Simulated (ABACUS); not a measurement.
# InRh (Pm-3m) in ABACUS: reference runs, part 2 of 2

ABACUS 3.10.1. The steps go on from the part before.

## Step 3: Single point, PBE (atoms moved at random, drawn with an rms of 0.05 Å)

INPUT

```
INPUT_PARAMETERS
suffix              InRh
calculation         scf
basis_type          pw
pseudo_dir          ./
symmetry            1
dft_functional      pbe
ecutwfc             89
pseudo_rcut         10
nspin               1
nbands              19
ks_solver           dav
smearing_method     fd
smearing_sigma      0.00367493
scf_thr             1e-08
scf_nmax            100
mixing_type         broyden
mixing_beta         0.7
cal_force           1
cal_stress          1
kpar                4
```

STRU

```
ATOMIC_SPECIES
In 114.8180 In.upf
Rh 102.9055 Rh.upf

LATTICE_CONSTANT
1.8897261246

LATTICE_VECTORS
3.1960000000 0.0000000000 0.0000000000
0.0000000000 3.1960000000 0.0000000000
0.0000000000 0.0000000000 3.1960000000

ATOMIC_POSITIONS
Direct

In
0.0
1
0.4790100000 0.4943350000 0.4848210000 1 1 1

Rh
0.0
1
-0.0032890000 -0.0131510000 -0.0054420000 1 1 1
```

KPT

```
K_POINTS
0
Gamma
8 8 8 0 0 0
```

Potentials or basis: PseudoDojo NC SR 0.4.1 PBE standard, plane waves.

Run with:

```
$ OMP_NUM_THREADS=1 mpirun -np 4 abacus > log
```

running log:

```text
ABACUS v3.10.1

               Atomic-orbital Based Ab-initio Computation at UStc

 ------------------------------------------------------------------------------------

 READING GENERAL INFORMATION
                           global_out_dir = OUT.InRh/
                           global_in_card = INPUT
                               pseudo_dir = ./
                              orbital_dir =
                                    DSIZE = 4
                                    GSIZE = 1

 READING UNITCELL INFORMATION
                                    ntype = 2
                  lattice constant (Bohr) = 1.88973
              lattice constant (Angstrom) = 1

 READING ATOM TYPE 1
                               atom label = In
                      L=0, number of zeta = 1
                      L=1, number of zeta = 1
                      L=2, number of zeta = 1
             number of atom for this type = 1

 READING ATOM TYPE 2
                               atom label = Rh
                      L=0, number of zeta = 1
                      L=1, number of zeta = 1
                      L=2, number of zeta = 1
             number of atom for this type = 1

                        TOTAL ATOM NUMBER = 2
DIRECT COORDINATES
    atom                   x                   y                   z     mag                  vx                  vy                  vz
taud_In1            0.4790100000        0.4943350000        0.4848210000  0.0000        0.0000000000        0.0000000000        0.0000000000
taud_Rh1            0.9967110000        0.9868490000        0.9945580000  0.0000        0.0000000000        0.0000000000        0.0000000000

                          Volume (Bohr^3) = 220.301
                             Volume (A^3) = 32.6452

 Lattice vectors: (Cartesian coordinate: in unit of a_0)
               +3.196                  +0                  +0
                   +0              +3.196                  +0
                   +0                  +0              +3.196
 Reciprocal vectors: (Cartesian coordinate: in unit of 2 pi/a_0)
            +0.312891                  -0                  +0
                   -0           +0.312891                  -0
                   +0                  -0           +0.312891
 The esolver type has been set to : ksdft_pw

                PAO radial cut off (Bohr) = 10

 Read in pseudopotential file is In.upf
                     pseudopotential type = NC
          exchange-correlation functional = PBE
                 nonlocal core correction = 1
                        valence electrons = 13
                                     lmax = 2
                           number of zeta = 3
                     number of projectors = 6
                           L of projector = 0
                           L of projector = 0
                           L of projector = 1
                           L of projector = 1
                           L of projector = 2
                           L of projector = 2
                PAO radial cut off (Bohr) = 10

 Read in pseudopotential file is Rh.upf
                     pseudopotential type = NC
          exchange-correlation functional = PBE
                 nonlocal core correction = 1
                        valence electrons = 17
                                     lmax = 2
                           number of zeta = 4
                     number of projectors = 6
                           L of projector = 0
                           L of projector = 0
                           L of projector = 1
                           L of projector = 1
                           L of projector = 2
                           L of projector = 2
     initial pseudo atomic orbital number = 19

 SETUP THE ELECTRONS NUMBER
            electron number of element In = 13
      total electron number of element In = 13
            electron number of element Rh = 17
      total electron number of element Rh = 17
            AUTOSET number of electrons:  = 30
[... 92 lines left out ...]
       6  0.00000000  0.12500000  0.00000000  0.0039       8
[... 22 lines left out ...]
      29 -0.12500000  0.37500000  0.00000000  0.0039      31
      30  0.00000000  0.50000000  0.00000000  0.0020      32
[... 230 further k points ...]

                               nkstot now = 260
[... K-POINTS DIRECT COORDINATES: 260 rows ...]

           k-point number in this process = 65
       minimum distributed K point number = 65
[... stars of the k points ...]

[... K-POINTS CARTESIAN COORDINATES: 65 rows ...]

[... K-POINTS DIRECT COORDINATES: 65 rows ...]

 SETUP PLANE WAVES FOR WAVE FUNCTIONS
     energy cutoff for wavefunc (unit:Ry) = 89
              fft grid for wave functions = [ 40, 40, 40 ]
                    number of plane waves = 3887
                         number of sticks = 293

 PARALLEL PW FOR WAVE FUNCTIONS
     PROC   COLUMNS(POT)             PW
        1            293           3887
 --------------- sum -------------------
        1            293           3887

 SETUP NONLOCAL PSEUDOPOTENTIALS IN PLANE WAVE BASIS
 In non-local projectors:
 projector 1 L=0
 projector 2 L=0
 projector 3 L=1
 projector 4 L=1
 projector 5 L=2
 projector 6 L=2
 Rh non-local projectors:
 projector 1 L=0
 projector 2 L=0
 projector 3 L=1
 projector 4 L=1
 projector 5 L=2
 projector 6 L=2
      TOTAL NUMBER OF NONLOCAL PROJECTORS = 36

 Init Non-Local PseudoPotential table :
 Init Non-Local-Pseudopotential done.

                                     npwx = 3136

 Make real space PAO into reciprocal space.
       max mesh points in Pseudopotential = 1001
     dq(describe PAO in reciprocal space) = 0.01
                                    max q = 1136

 number of pseudo atomic orbitals for In is 3
WARNING: norm of atomic wavefunction # 2 of atomic type In is 0.999992, renormalized
WARNING: norm of atomic wavefunction # 3 of atomic type In is 0.998067, renormalized

 number of pseudo atomic orbitals for Rh is 4
WARNING: norm of atomic wavefunction # 3 of atomic type Rh is 0.999998, renormalized
WARNING: norm of atomic wavefunction # 4 of atomic type Rh is 0.999701, renormalized

 -------------------------------------------
 SELF-CONSISTENT
 -------------------------------------------
                                 init_chg = atomic

 PW ALGORITHM --------------- ION=   1  ELEC=   1--------------------------------
 Notice: Threshold on eigenvalues was too large.
 hsover_error=0.3 > DRHO=0.0477066
 Origin diag ethr = 0.01
 New diag ethr = 0.000159022

 Density error is 0.0497709245705
                          Error Threshold = 0.000159021854695
----------------------------------------------------------
     Energy           Rydberg                 eV
----------------------------------------------------------
 E_KohnSham     -367.5261958931      -5000.4504284103
 E_Harris       -370.0116372927      -5034.2665934894
 E_Fermi        1.3877926639         18.8818878713
----------------------------------------------------------
[... 63 lines left out ...]
 Density error is 9.71482443313e-09
                          Error Threshold = 4.44164679157e-10
----------------------------------------------------------
     Energy           Rydberg                 eV
----------------------------------------------------------
 E_KohnSham     -367.5377504699      -5000.6076364922
 E_KS(sigma->0) -367.5373639284      -5000.6023773261
 E_Harris       -367.5383878013      -5000.6163078319
 E_band         -4.6437540813        -63.1815156162
 E_one_elec     -81.3793575851       -1107.2229627369
 E_Hartree      65.8086616804        895.3727766077
 E_xc           -78.1869280662       -1063.7877308162
 E_Ewald        -273.7793534161      -3724.9592012145
 E_entropy(-TS) -0.0007730829        -0.0105183322
 E_descf        0.0000000000         0.0000000000
 E_exx          0.0000000000         0.0000000000
 E_Fermi        1.3672275386         18.6020849881
----------------------------------------------------------

 charge density convergence is achieved
 final etot is -5000.6076365 eV
 EFERMI = 18.602084988 eV

 STATE ENERGY(eV) AND OCCUPATIONS    NSPIN == 1
 1/65 kpoint (Cartesian) = 0.0000 0.0000 0.0000 (3119 pws)
       1       -59.6209     0.00390625
       2       -27.5378     0.00390625
       3       -27.5364     0.00390625
       4       -27.5354     0.00390625
       5        3.49114     0.00390625
       6        3.49171     0.00390625
[... 104 lines left out ...]
       6        3.55417     0.00781250
[... 11 lines left out ...]
      18        23.8253    3.34299e-48
      19        29.8327        0.00000

[... levels at 59 further k points ...]

------------------------------------------------------------------------------------------
 TOTAL-FORCE (eV/Angstrom)
------------------------------------------------------------------------------------------
                       In1         0.3799564704        -0.1624850758         0.2109974008
                       Rh1        -0.3799564704         0.1624850758        -0.2109974008
------------------------------------------------------------------------------------------

----------------------------------------------------------------
 TOTAL-STRESS (KBAR)
----------------------------------------------------------------
        68.6849066167        -1.9958033226         2.5917406463
        -1.9958033226        70.7490481858        -1.1079789120
         2.5917406463        -1.1079789120        70.4338818301
----------------------------------------------------------------
 TOTAL-PRESSURE: 69.955946 KBAR

 --------------------------------------------
 !FINAL_ETOT_IS -5000.6076364921618733 eV
 --------------------------------------------
```

Results:

```yaml
Free_energy: -5000.6076 eV
Pressure: 7.0 GPa
Largest_force: 0.464 eV/Å
Band_gap_on_the_k_mesh: none (metal or under the smearing width)
```

Forces in eV/Å, atoms in the order of the input:
```
In   0.380 -0.162  0.211
Rh  -0.380  0.162 -0.211
```

Stress tensor (GPa, compression positive):
```
 6.87 -0.20  0.26
-0.20  7.07 -0.11
 0.26 -0.11  7.04
```
